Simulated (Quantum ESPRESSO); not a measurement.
Input of a Quantum ESPRESSO 7.5 run:

Contents of pw.in:

```
&CONTROL
  calculation = 'scf'
  prefix = 'pwscf'
  outdir = './tmp'
  pseudo_dir = './pseudo'
  tprnfor = .true.
  tstress = .true.
  disk_io = 'low'
/
&SYSTEM
  ibrav = 0
  celldm(1) = 8
  nat = 3
  ntyp = 2
  ecutwfc = 45
  ecutrho = 360
  nbnd = 19
  occupations = 'smearing'
  smearing = 'fd'
  degauss = 0.00367493
  nspin = 2
  starting_magnetization(1) = 0.2143
  starting_magnetization(2) = 0
/
&ELECTRONS
  conv_thr = 6d-10
  electron_maxstep = 120
  mixing_beta = 0.3
/
ATOMIC_SPECIES
Cr    51.9961 cr_pbesol_v1.5.uspp.F.UPF
B     10.8100 b_pbesol_v1.4.uspp.F.UPF
CELL_PARAMETERS alat
  0.7015608237673   0.0000000000000   0.0000000000000
 -0.3507804118837   0.6075694956730   0.0000000000000
  0.0000000000000   0.0000000000000   0.7251824003251
ATOMIC_POSITIONS crystal
Cr     0.0000000000    0.0000000000    0.0000000000
B      0.6666666667    0.3333333333    0.5000000000
B      0.3333333333    0.6666666667    0.5000000000
K_POINTS automatic
10 10 9 0 0 0
```

The input bands.in:

```
&CONTROL
  calculation = 'bands'
  prefix = 'pwscf'
  outdir = './tmp'
  pseudo_dir = './pseudo'
  disk_io = 'low'
  verbosity = 'high'
/
&SYSTEM
  ibrav = 0
  celldm(1) = 8
  nat = 3
  ntyp = 2
  ecutwfc = 45
  ecutrho = 360
  nbnd = 19
  occupations = 'smearing'
  smearing = 'fd'
  degauss = 0.00367493
  nspin = 2
  starting_magnetization(1) = 0.2143
  starting_magnetization(2) = 0
/
&ELECTRONS
  conv_thr = 1d-08
  electron_maxstep = 120
  mixing_beta = 0.3
  diago_full_acc = .true.
  startingwfc = 'random'
/
ATOMIC_SPECIES
Cr    51.9961 cr_pbesol_v1.5.uspp.F.UPF
B     10.8100 b_pbesol_v1.4.uspp.F.UPF
CELL_PARAMETERS alat
  0.7015608237673   0.0000000000000   0.0000000000000
 -0.3507804118837   0.6075694956730   0.0000000000000
  0.0000000000000   0.0000000000000   0.7251824003251
ATOMIC_POSITIONS crystal
Cr     0.0000000000    0.0000000000    0.0000000000
B      0.6666666667    0.3333333333    0.5000000000
B      0.3333333333    0.6666666667    0.5000000000
K_POINTS crystal
60
 0.0000000000  0.0000000000  0.0000000000 1
 0.0714285714  0.0000000000  0.0000000000 1
 0.1428571429  0.0000000000  0.0000000000 1
 0.2142857143  0.0000000000  0.0000000000 1
 0.2857142857  0.0000000000  0.0000000000 1
 0.3571428571  0.0000000000  0.0000000000 1
 0.4285714286  0.0000000000  0.0000000000 1
 0.5000000000  0.0000000000  0.0000000000 1
 0.4444444444  0.1111111111  0.0000000000 1
 0.3888888889  0.2222222222  0.0000000000 1
 0.3333333333  0.3333333333  0.0000000000 1
 0.2916666667  0.2916666667  0.0000000000 1
 0.2500000000  0.2500000000  0.0000000000 1
 0.2083333333  0.2083333333  0.0000000000 1
 0.1666666667  0.1666666667  0.0000000000 1
 0.1250000000  0.1250000000  0.0000000000 1
 0.0833333333  0.0833333333  0.0000000000 1
 0.0416666667  0.0416666667  0.0000000000 1
 0.0000000000  0.0000000000  0.0000000000 1
 0.0000000000  0.0000000000  0.0833333333 1
 0.0000000000  0.0000000000  0.1666666667 1
 0.0000000000  0.0000000000  0.2500000000 1
 0.0000000000  0.0000000000  0.3333333333 1
 0.0000000000  0.0000000000  0.4166666667 1
 0.0000000000  0.0000000000  0.5000000000 1
 0.0714285714  0.0000000000  0.5000000000 1
 0.1428571429  0.0000000000  0.5000000000 1
 0.2142857143  0.0000000000  0.5000000000 1
 0.2857142857  0.0000000000  0.5000000000 1
 0.3571428571  0.0000000000  0.5000000000 1
 0.4285714286  0.0000000000  0.5000000000 1
 0.5000000000  0.0000000000  0.5000000000 1
 0.4583333333  0.0833333333  0.5000000000 1
 0.4166666667  0.1666666667  0.5000000000 1
 0.3750000000  0.2500000000  0.5000000000 1
 0.3333333333  0.3333333333  0.5000000000 1
 0.2962962963  0.2962962963  0.5000000000 1
 0.2592592593  0.2592592593  0.5000000000 1
 0.2222222222  0.2222222222  0.5000000000 1
 0.1851851852  0.1851851852  0.5000000000 1
 0.1481481481  0.1481481481  0.5000000000 1
 0.1111111111  0.1111111111  0.5000000000 1
 0.0740740741  0.0740740741  0.5000000000 1
 0.0370370370  0.0370370370  0.5000000000 1
 0.0000000000  0.0000000000  0.5000000000 1
 0.5000000000  0.0000000000  0.5000000000 1
 0.5000000000  0.0000000000  0.4285714286 1
 0.5000000000  0.0000000000  0.3571428571 1
 0.5000000000  0.0000000000  0.2857142857 1
 0.5000000000  0.0000000000  0.2142857143 1
 0.5000000000  0.0000000000  0.1428571429 1
 0.5000000000  0.0000000000  0.0714285714 1
 0.5000000000  0.0000000000  0.0000000000 1
 0.3333333333  0.3333333333  0.0000000000 1
 0.3333333333  0.3333333333  0.0833333333 1
 0.3333333333  0.3333333333  0.1666666667 1
 0.3333333333  0.3333333333  0.2500000000 1
 0.3333333333  0.3333333333  0.3333333333 1
 0.3333333333  0.3333333333  0.4166666667 1
 0.3333333333  0.3333333333  0.5000000000 1
```

Potentials or basis: GBRV 1.5 PBEsol.

The run is started by

```bash
$ OMP_NUM_THREADS=1 mpirun -n 2 pw.x -nk 2 -in pw.in > pw.out
$ OMP_NUM_THREADS=1 mpirun -n 2 pw.x -nk 2 -in bands.in > bands.out
```

(1) Predict the absolute moment.

(2) Predict the net moment.

(3) Estimate the pressure.

(4) Predict the band gap on the k mesh.

Results:

(1) 1.32 μB per cell.

(2) 1.23 μB per cell.

(3) -10.7 GPa.

(4) none (metal or under the smearing width).

Caveat: a cell with one magnetic atom can't hold antiferromagnetic order, which such compounds often take.

Time and hardware: the PBEsol band structure behind this (3 atoms in its input) needed 31 s of wall time on 2 MPI ranks of Arm Neoverse V2. The host was shared with other jobs.
